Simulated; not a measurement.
Predict the output of the script below (the Python package of the program (0.2.0)).

Contents of `rbfes2.yaml`:
```yaml
crystal:
  lattice:
    - [-2.674653, 3.406035, 5.765379]
    - [2.674653, -3.406035, 5.765379]
    - [2.674653, 3.406035, -5.765379]
  atoms:
    - { symbol: Rb, position: [0.326069, 0.326069, 0.0] }
    - { symbol: Rb, position: [0.673931, 0.673931, 0.0] }
    - { symbol: Fe, position: [0.0, 0.250157, 0.250157], spin: 2.4 }
    - { symbol: Fe, position: [0.0, 0.749843, 0.749843], spin: -2.4 }
    - { symbol: S, position: [0.152948, 0.652948, 0.5] }
    - { symbol: S, position: [0.847052, 0.347052, 0.5] }
    - { symbol: S, position: [0.744465, 0.0, 0.744465] }
    - { symbol: S, position: [0.255535, 0.0, 0.255535] }
magnetization:
  spin_polarized: true
kpoints:
  mp_grid: { kspacing: 0.3 }
hamiltonian:
  xc: pbesol
scf:
  occupations: { method: fermi_dirac, width: 0.05 }
output:
  stress: true
  eigenvalues: true
relax:
  f_tol: 0.01
```

`run_convert.py`:
```python
'''Turn an input file for RbFeS2 into a chain of calls.'''

import dft as az

base = az.Calculation.from_yaml('rbfes2.yaml')
print(base.to_python())
```

```console
$ python run_convert.py
(
    az.Lattice.of(((-2.674653, 3.406035, 5.765379), (2.674653, -3.406035, 5.765379), (2.674653, 3.406035, -5.765379)))
    .atom("Rb", (0.326069, 0.326069, 0.0))
    .atom("Rb", (0.673931, 0.673931, 0.0))
    .atom("Fe", (0.0, 0.250157, 0.250157), moment=2.4)
    .atom("Fe", (0.0, 0.749843, 0.749843), moment=-2.4)
    .atom("S", (0.152948, 0.652948, 0.5))
    .atom("S", (0.847052, 0.347052, 0.5))
    .atom("S", (0.744465, 0.0, 0.744465))
    .atom("S", (0.255535, 0.0, 0.255535))
    .calculation()
    .kpoints(spacing=0.3)
    .functional("pbesol")
    .spin("collinear")
    .occupations(method="fermi_dirac", width=0.05)
    .relax(force_tolerance=0.01)
    .stress()
    .band_table(publish=True)
)
```

The input is only written out: it wasn't run, and its settings aren't tested. The structure comes from a database and needn't be a stable phase.

The run behind this (8 atoms in its input) took 0.4 s (wall time) on one thread of Arm Neoverse V1. The host was shared with other jobs. The program was a development build.
